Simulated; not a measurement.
**SnS (Aem2)**

All numbers below come from DFT PBE, scalar-relativistic, plane waves, PAW.

Plane waves to 420 eV, a k mesh through Γ of 4×8×8 on the computed 4-atom cell and Gaussian smearing (0.02 eV); no spin polarisation.

The structure is relaxed at this level of theory with its symmetry kept. This form isn't the usual stable structure of the compound.

```xyz
4
Lattice="10.9965 0.0000 0.0000 0.0000 2.9249 2.9634 0.0000 -2.9249 2.9634" Properties=species:S:1:pos:R:3 pbc="T T T"
Sn    1.4181   -1.4624    2.9145
Sn    9.5784    1.4624    2.9145
S     1.1548    1.4624    3.1545
S     9.8416   -1.4624    3.1545
```

```json
{
  "Space group": "Aem2 (No. 39)",
  "Volume per atom": "321.6 bohr³",
  "Formation energy from the elements' standard states (uncorrected)": "-0.410 eV/atom",
  "Kohn–Sham band gap": "1.52 eV",
  "Löwdin character of the top 1 eV of the valence band": "S 3p 57 %, Sn 5s 21 %, Sn 5p 19 %",
  "Löwdin character of the lowest 1 eV of the conduction band": "Sn 5p 74 %, S 3p 10 %, S 3s 9 %, unprojected 5 %",
  "Bader charges (e)": "Sn (2 in the cell) 0.99, S (2 in the cell) -0.99"
}
```

The cell holds layers, and where no dispersion correction was added their binding is poorly described.

Timing: 3 timed runs behind this (inputs of 2 to 32 atoms) took 6.6 s to 5.3 min of wall time each, on 1 to 10 threads of Intel Xeon Platinum 8259CL (Skylake/Cascade Lake) or Intel Xeon at 2.5 GHz (Skylake/Cascade Lake), where recorded. Of these: PBE single point, 5.3 min on one thread. Some hosts were shared, so the times are rough. The program was a development build.
